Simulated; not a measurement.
**TiNb₂ZnPb₄O₁₂ — Zn-67 NMR of the central transition**

Cell: a Materials Project structure (computed, not necessarily an observed phase), taken as it stands.

```yaml
crystal:
  lattice:
    - [4.01837, 0.00000, 0.00000]
    - [0.01978, 4.12066, 0.00000]
    - [0.06454, 0.13528, 16.77167]
  atoms:
    - { symbol: Ti, position: [0.51674, 0.55472, 0.12934] }
    - { symbol: Nb, position: [0.50461, 0.48387, 0.88162] }
    - { symbol: Nb, position: [0.48556, 0.55404, 0.37736] }
    - { symbol: Zn, position: [0.49550, 0.50458, 0.62667] }
    - { symbol: Pb, position: [0.95360, 0.94454, 0.72965] }
    - { symbol: Pb, position: [0.00352, 0.03898, 0.53228] }
    - { symbol: Pb, position: [0.98643, 0.10608, 0.24769] }
    - { symbol: Pb, position: [0.04083, 0.07679, 0.01660] }
    - { symbol: O, position: [0.00432, 0.51459, 0.89218] }
    - { symbol: O, position: [0.99964, 0.52189, 0.62711] }
    - { symbol: O, position: [0.99282, 0.50150, 0.36421] }
    - { symbol: O, position: [0.99925, 0.48651, 0.12930] }
    - { symbol: O, position: [0.49375, 0.49251, 0.01220] }
    - { symbol: O, position: [0.51731, 0.53214, 0.76870] }
    - { symbol: O, position: [0.49392, 0.50442, 0.48870] }
    - { symbol: O, position: [0.49916, 0.48218, 0.24647] }
    - { symbol: O, position: [0.50206, 0.01851, 0.88940] }
    - { symbol: O, position: [0.51572, 0.00930, 0.62694] }
    - { symbol: O, position: [0.49337, 0.01065, 0.36833] }
    - { symbol: O, position: [0.50188, 0.99360, 0.12810] }
```

Sites (sets of like atoms) are named by element and the number of their first atom in this list.

The numbers come from a DFT calculation (r2SCAN, plane waves and PAW, scalar-relativistic, 500 eV cutoff, Γ-centred 5×5×2 k-points, Fermi–Dirac smearing 0.02 eV).

Zn-67 has I = 5/2 and Q = 122.0 mb (Pyykkö 2018); at 9.4 T its Larmor frequency is ν₀ = 25.1 MHz. Only the quadrupole interaction is simulated: positions count from each site's isotropic chemical shift, and shift anisotropy, dipolar and J coupling are left out.

Question: Simulate the second-order pattern (static powder, Gaussian broadening 70 kHz) of site Zn (6 O at 1.99–2.39 Å).

Answer: The calculation gives C_Q = 31.0 MHz and η = 0.22, so ν_Q = 4.65 MHz and the centre of gravity lies at -9321 ppm (-234 kHz).

offset (kHz), height and a bar:
```
  -1016.1          1 
   -946.8         20 ######
   -877.5         52 ###############
   -808.3         59 ##################
   -739.0         66 ####################
   -669.7         81 ########################
   -600.4        100 ##############################
   -531.2         81 ########################
   -461.9         67 ####################
   -392.6         61 ##################
   -323.4         57 #################
   -254.1         54 ################
   -184.8         53 ################
   -115.5         52 ################
    -46.3         52 ###############
     23.0         45 #############
     92.3         43 #############
    161.6         47 ##############
    230.8         55 ################
    300.1         72 ######################
    369.4         95 ############################
    438.7         64 ###################
    507.9         21 ######
    577.2          1
```

With ν_Q/ν₀ up to 0.19, terms beyond second order are no longer negligible.

At this cell the r2SCAN pressure is -7 GPa, so with r2SCAN the cell would shrink if it were relaxed. The entry's cell may itself be off. The largest force is 1.0 eV/Å, so the atoms aren't at the calculated equilibrium and relaxing them would move these values. With these PAW files V_zz is typically within 2 to 3 % of all-electron values, but misses above 10 % occur on Zn.

Hardware: 1 thread of Intel Xeon Platinum 8488C (Sapphire Rapids) (x86_64; 2 cores open to the job, memory cap 2.5 GiB, no GPU), a shared host with a load of 0.1 a core. Wall time 2.7 min, CPU time 2.7 min, peak memory 1.5 GiB.
